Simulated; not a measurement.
This input for VClO was spoiled on purpose:

```yaml
crystal:
  lattice:
    - [2.69770638, 0.0, 0.0]
    - [0.0, 3.04747184, 0.0]
    - [0.0, 0.0, 7.34656865]
  atoms:
    - { symbol: V, position: [0.0, 0.5, 0.101794031], spin: 2.0 }
    - { symbol: V, position: [0.5, 0.0, 0.898205969], spin: 2.0 }
    - { symbol: Cl, position: [0.5, 0.5, 0.2887870829] }
    - { symbol: Cl, position: [0.0, 0.0, 0.7112129171] }
    - { symbol: O, position: [0.5, 0.5, 0.9628300646] }
    - { symbol: O, position: [0.0, 0.0, 0.0371699354] }
basis:
  ecutwfc: 420
  ecutrho_ratio: 4
kpoints:
  mp_grid: { grid: [6, 6, 2] }
hamiltonian:
  xc: pbe
  hubbard: { sites: [{ species: V, l: d, u_eff: 3.25 }] }
scf:
  occupations: { method: gaussian, width: 0.05 }
  max_iter: 60
output:
  forces: true
  stress: true
magnetization:
  spin_polarized: true
```

Launched as:
```sh
dft run input.yaml --threads 4 --pin off --max-ram 7168MiB --backend cpu --events-out ev --progress --plain --runs-dir out
```

What the program printed:

SCF trace (energy estimate counted from the last row; the run made several SCF loops, for ionic steps, more bands or searches for a lower state, numbered loop.iteration):
```tsv
iteration	ΔE (eV)	density residual (eV)	M (μB)
1.1	-15.306	1.48e2	3.744
1.2	-5.438	3.79e1	3.783
1.3	-1.964	1.14e1	3.851
1.4	-0.379	2.39e0	3.944
1.5	0.131	5.14e-1	3.981
1.6	0.111	2.63e-1	4.000
1.7	0.096	6.73e-2	4.000
1.8	0.067	4.99e-2	4.000
1.9	0.007	1.74e-2	4.000
1.10	-3.8e-04	7.52e-3	4.000
1.11	-3.0e-04	2.21e-3	4.000
…	…	…	…
1.16	0.000	4.31e-8	4.000
2.1	0.000	4.31e-8	4.000
2.2	0.000	2.31e-6	4.000
2.3	0.000	1.81e-8	4.000
```

```
an SCF along what the orbitals of the run's state read of its open shells (or to have them read: on a GPU, or by another smearing), with 4 of the crystal's symmetry operations given up, reached no lower state that the run goes on to. This is no proof of a minimum
SCF converged after 16 iterations
Magnetization: 4.0000 μB (28.0000 up, 24.0000 down)
Absolute magnetization: 4.0266 μB (∫|ρ↑−ρ↓|, with the PAW one-centre terms)
Per-site moments (μB) at R_I (Å): [(1.11629, 0.65834), (1.11629, 0.65834), (0.05234, 0.79417), (0.05234, 0.79417), (0.06331, 0.65834), (0.06331, 0.65834)]
Free energy (F): -9096.793749 eV
E sigma→0 (E₀):  -9096.792740 eV
Entropy (-TS):   -0.002018 eV (-0.336 meV/atom)
Fermi energy:    16.198279 eV
--- Forces (eV/Å), atoms counted from 1 ---
  atom   1  V      0.00000000     0.00000000     9.02299234
  atom   2  V      0.00000000     0.00000000    -9.02299234
  atom   3  Cl     0.00000000     0.00000000    14.78168889
  atom   4  Cl     0.00000000     0.00000000   -14.78168889
  atom   5  O      0.00000000     0.00000000    -4.24307786
  atom   6  O      0.00000000     0.00000000     4.24307786
--- Stress (GPa, compression-positive) ---
      251.853573       0.000000       0.000000
        0.000000     237.969127       0.000000
        0.000000       0.000000     211.009978
  P = ⅓ Tr σ = 233.6109 GPa (2336.109 kbar)
```

What is wrong with it?

A lattice far too small. Against the sound input: crystal.lattice: [[2.69770638, 0.0, 0.0], [0.0, 3.04747184, 0.0], [0.0, 0.0, 7.34656865]] (the cap on iterations is only a precaution).

The run converged all the same; its pressure of 234 GPa shows the fault against the sound run's. Its energy lies 3992 meV/atom from the sound one. Run time: 22 s on 4 threads of Arm Neoverse N1, on a shared host, peak memory 0.67 GiB. The run before the change (PBE+U (U_eff = 3.2 eV on V 3d), 420 eV, 6×6×2 mesh) gave:

| run | P (GPa) | gap on the mesh (eV) | cell moment (μB) | largest force component (eV/Å) |
| --- | --- | --- | --- | --- |
| sound | 0.0 | 1.75 | 4.00 | 0.002 |
| spoiled | 233.6 | metal | 4.00 | 14.782 |

The two runs also differ in their start: the sound one had the moments 1.72, 1.72, 0.00, 0.00, 0.00, 0.00 μB typed, and went on from the state of an earlier run.

The chain of runs began from a cell as deposited in COD, expanded in volume. The relaxation kept the space group but changed the cell's proportions, one axis by 9 % at equal volume, so the results may not describe the measured structure. The database's entry of this formula in the relaxed cell's space group, Pmmn, has axes of 3.300 × 3.780 × 7.910 Å and 16.45 Å³/atom (1975), the relaxed one 3.372 × 3.809 × 9.183 Å and 19.66.

Of that run: With a Hubbard U or exact exchange the result depends on the state in which the open shell ends, and a lower one can't be excluded. The structure is built of weakly bound layers, and this functional has no dispersion term, so their spacing and all that hangs on it (volume, the soft elastic constants, low modes, dielectric constants) are poorly given.
